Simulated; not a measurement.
# AlP with carbon replacing P: gradients before and after relaxing the atoms

Start: a supercell of AlP (zinc blende type, F-43m) built from a structure deposited in the COD (the entry's cell lengths or inner coordinates differ somewhat from later room-temperature determinations), with all atoms left at the host's positions.

```yaml
crystal:
  lattice:
    - [0.00000, 8.17650, 8.17650]
    - [8.17650, 0.00000, 8.17650]
    - [8.17650, 8.17650, 0.00000]
  atoms:
    - { symbol: Al, position: [0.00000, 0.00000, 0.00000] }
    - { symbol: Al, position: [0.00000, 0.00000, 0.33333] }
    - { symbol: Al, position: [0.00000, 0.00000, 0.66667] }
    - { symbol: Al, position: [0.00000, 0.33333, 0.00000] }
    - { symbol: Al, position: [0.00000, 0.33333, 0.33333] }
    - { symbol: Al, position: [0.00000, 0.33333, 0.66667] }
    - { symbol: Al, position: [0.00000, 0.66667, 0.00000] }
    - { symbol: Al, position: [0.00000, 0.66667, 0.33333] }
    - { symbol: Al, position: [0.00000, 0.66667, 0.66667] }
    - { symbol: Al, position: [0.33333, 0.00000, 0.00000] }
    - { symbol: Al, position: [0.33333, 0.00000, 0.33333] }
    - { symbol: Al, position: [0.33333, 0.00000, 0.66667] }
    - { symbol: Al, position: [0.33333, 0.33333, 0.00000] }
    - { symbol: Al, position: [0.33333, 0.33333, 0.33333] }
    - { symbol: Al, position: [0.33333, 0.33333, 0.66667] }
    - { symbol: Al, position: [0.33333, 0.66667, 0.00000] }
    - { symbol: Al, position: [0.33333, 0.66667, 0.33333] }
    - { symbol: Al, position: [0.33333, 0.66667, 0.66667] }
    - { symbol: Al, position: [0.66667, 0.00000, 0.00000] }
    - { symbol: Al, position: [0.66667, 0.00000, 0.33333] }
    - { symbol: Al, position: [0.66667, 0.00000, 0.66667] }
    - { symbol: Al, position: [0.66667, 0.33333, 0.00000] }
    - { symbol: Al, position: [0.66667, 0.33333, 0.33333] }
    - { symbol: Al, position: [0.66667, 0.33333, 0.66667] }
    - { symbol: Al, position: [0.66667, 0.66667, 0.00000] }
    - { symbol: Al, position: [0.66667, 0.66667, 0.33333] }
    - { symbol: Al, position: [0.66667, 0.66667, 0.66667] }
    - { symbol: C, position: [0.08333, 0.08333, 0.08333] }
    - { symbol: P, position: [0.08333, 0.08333, 0.41667] }
    - { symbol: P, position: [0.08333, 0.08333, 0.75000] }
    - { symbol: P, position: [0.08333, 0.41667, 0.08333] }
    - { symbol: P, position: [0.08333, 0.41667, 0.41667] }
    - { symbol: P, position: [0.08333, 0.41667, 0.75000] }
    - { symbol: P, position: [0.08333, 0.75000, 0.08333] }
    - { symbol: P, position: [0.08333, 0.75000, 0.41667] }
    - { symbol: P, position: [0.08333, 0.75000, 0.75000] }
    - { symbol: P, position: [0.41667, 0.08333, 0.08333] }
    - { symbol: P, position: [0.41667, 0.08333, 0.41667] }
    - { symbol: P, position: [0.41667, 0.08333, 0.75000] }
    - { symbol: P, position: [0.41667, 0.41667, 0.08333] }
    - { symbol: P, position: [0.41667, 0.41667, 0.41667] }
    - { symbol: P, position: [0.41667, 0.41667, 0.75000] }
    - { symbol: P, position: [0.41667, 0.75000, 0.08333] }
    - { symbol: P, position: [0.41667, 0.75000, 0.41667] }
    - { symbol: P, position: [0.41667, 0.75000, 0.75000] }
    - { symbol: P, position: [0.75000, 0.08333, 0.08333] }
    - { symbol: P, position: [0.75000, 0.08333, 0.41667] }
    - { symbol: P, position: [0.75000, 0.08333, 0.75000] }
    - { symbol: P, position: [0.75000, 0.41667, 0.08333] }
    - { symbol: P, position: [0.75000, 0.41667, 0.41667] }
    - { symbol: P, position: [0.75000, 0.41667, 0.75000] }
    - { symbol: P, position: [0.75000, 0.75000, 0.08333] }
    - { symbol: P, position: [0.75000, 0.75000, 0.41667] }
    - { symbol: P, position: [0.75000, 0.75000, 0.75000] }
```

Sites (sets of like atoms) are named by element and the number of their first atom in this list.

Level of theory: DFT, PBE, plane waves and PAW, scalar-relativistic, 420 eV cutoff, Γ-centred 2×2×2 k-points, Fermi–Dirac smearing 0.01 eV, cell charge -1.

The largest force at the start is 3.1 eV/Å. Relaxing the ions at fixed cell moves them by 0.347 Å at most (atom 1, Al) and 0.101 Å rms.

```csv
site,atom,moved (Å),first shell before,first shell after,V_zz before (10²¹ V/m²),η before
Al1,1,0.347,"1 C at 2.36 Å, 3 P at 2.36 Å","1 C at 2.01 Å, 3 P at 2.43 Å",-0.20,0.00
Al3,3,0.015,4 P at 2.36 Å,4 P at 2.37–2.39 Å,0.24,0.12
Al5,5,0.026,4 P at 2.36 Å,4 P at 2.36–2.37 Å,-0.14,0.88
Al18,18,0.004,4 P at 2.36 Å,4 P at 2.36 Å,-0.025,0.00
C,28,0.000,4 Al at 2.36 Å,4 Al at 2.01 Å,0.00,–
P29,29,0.068,4 Al at 2.36 Å,4 Al at 2.36–2.43 Å,-0.89,0.18
P32,32,0.004,4 Al at 2.36 Å,4 Al at 2.36–2.37 Å,0.25,0.00
P36,36,0.001,4 Al at 2.36 Å,4 Al at 2.36–2.37 Å,0.28,0.00
P42,42,0.010,4 Al at 2.36 Å,4 Al at 2.36–2.37 Å,0.11,0.14
```

Question: What are V_zz and η after the relaxation?

Answer: 

| site | atom | V_zz after | η after | change of V_zz |
| --- | --- | --- | --- | --- |
| Al1 | 1 | -3.35 | 0.00 | -3.15 |
| Al3 | 3 | 0.25 | 0.24 | – |
| Al5 | 5 | 0.36 | 0.27 | – |
| Al18 | 18 | 0.043 | 0.00 | +0.07 |
| C | 28 | 0.00 | – | 0.00 |
| P29 | 29 | 0.91 | 0.67 | +1.80 |
| P32 | 32 | -0.031 | 0.00 | -0.28 |
| P36 | 36 | -0.058 | 0.00 | -0.34 |
| P42 | 42 | -0.075 | 0.57 | – |

The largest change of V_zz along a kept axis is on Al1, from -0.20 to -3.35. On P29 V_xx and V_yy change places (or their axes turn by over 50°), so the two values of η hide a larger change. V_zz changes sign on P29 (axis turned by 33°), P36 (same axis), P32 (same axis), Al18 (same axis). On Al3, Al5, P42 the largest principal value lies along another axis in the second run, so the two V_zz can't be compared directly. Other sites without a gradient aren't listed.

The defect repeats with the cell of 54 atoms, so it feels its images: sites between two images don't show the values beside a lone defect, and zeros or small values of η there can come from the images' arrangement. A uniform background compensates the cell's charge.
Before: With a gap of 0.8 eV on this mesh, small gradients can still move by 0.1 × 10²¹ V/m² or more as the k-mesh gets denser. The neighbours have not yet relaxed around the defect (largest force 3.1 eV/Å), so the values at and beside it are those of a strained start, not of the defect in a real crystal.
After: The relaxation keeps the site symmetry -43m of the start, so the impurity can't leave its site; a start off the site could end lower.

Timing: of two timed runs behind this (inputs of 54 atoms), the shorter needed 59 s of wall time and the longer 3.1 min, on one thread of Arm Neoverse V2. Launch command: `dft run input.yaml --threads 1 --pin off --max-ram 3072MiB --backend cpu --events-out ev --progress --plain --runs-dir out`. The machines were shared, and the program was a development build.
